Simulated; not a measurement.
## GdRh: pressure against volume scale

Periodic Kohn-Sham DFT of a crystal at fixed atoms, scaled to volume_scale times the given cell; pressure positive in compression, energy less spherical unpolarised free atoms, largest_vzz the field gradient of largest size among the nuclei. The results are calculated, by an electronic-structure code.

The cell before it is scaled or strained (space group Pm-3m, No. 221):
```
cell vectors (Å)
   3.4350     0.0000     0.0000
   0.0000     3.4350     0.0000
   0.0000     0.0000     3.4350
atoms (fractions of the cell vectors)
Gd  0.00000  0.00000  0.00000
Rh  0.50000  0.50000  0.50000
```

Settings of every row: method frozen-core PAW; functional PBE; relativity scalar; k mesh 10x10x10; filling fermi-dirac; smearing width 0.05 eV; wave cutoff 420 eV; paw set soft_2.

Atom:
| element | start moment (bohr magneton) |
| --- | --- |
| Gd | 7 |
| Rh | 0 |

Limits: no spin-orbit coupling on heavy atoms; open f shell, the state may not be the lowest; with one magnetic atom in the cell only parallel moments are possible.

| row | volume scale | V (Å³/atom) | pressure (GPa) |
| --- | --- | --- | --- |
| 1 | 0.9405 | 19.059 | ? |
| 2 | 0.98 | 19.86 | 5.067 |
| 3 | 1 | 20.265 | 2.66 |
| 4 | 1.02 | 20.67 | 0.494 |
| 5 | 1.06 | 21.481 | -3.22 |

Cell moment is 7 bohr magneton in every row.

Question: what pressure should row 1 give?

Worked fit of pressure. Take u = (V_r/V)^(2/3) − 1 with V_r = 20.468 Å³ an atom, which is twice the finite (Eulerian) strain; such expansions in the strain, on which the Birch-Murnaghan equation of state is built, carry the rest volume and the bulk modulus. The shown rows have u = 0.02031, 0.00667, -0.00653, -0.03169. Least squares give pressure = 1.5466 + 164.351 × u + 440.16 × u² GPa; a straight line predicts inner rows, each left out in turn, worse (root mean square 0.19 against 0.0048 GPa). The rows lie off it by 0.001, -0.002, 0.002, 0.000. The withheld row has u = 0.0487, so the fit gives 1.5466 + 164.351 × (0.0487) + 440.16 × (0.0487)² = 10.594 GPa.

The calculation gave 10.642 GPa. The fit lies 0.048 GPa (0.35 % of the column's range) below it; its largest miss of a shown row is 0.002 GPa. This row lies beyond the range of the fit.

Timing: 5 timed runs behind this (inputs of 2 atoms) took 15 to 28 s of wall time each (median 17 s), on one thread of Arm Neoverse V1. Launch command: `dft run input.yaml --threads 1 --pin off --max-ram 3072MiB --backend cpu --events-out ev --progress --plain --runs-dir out`. The hosts were shared, so the times are rough. The program was a development build.
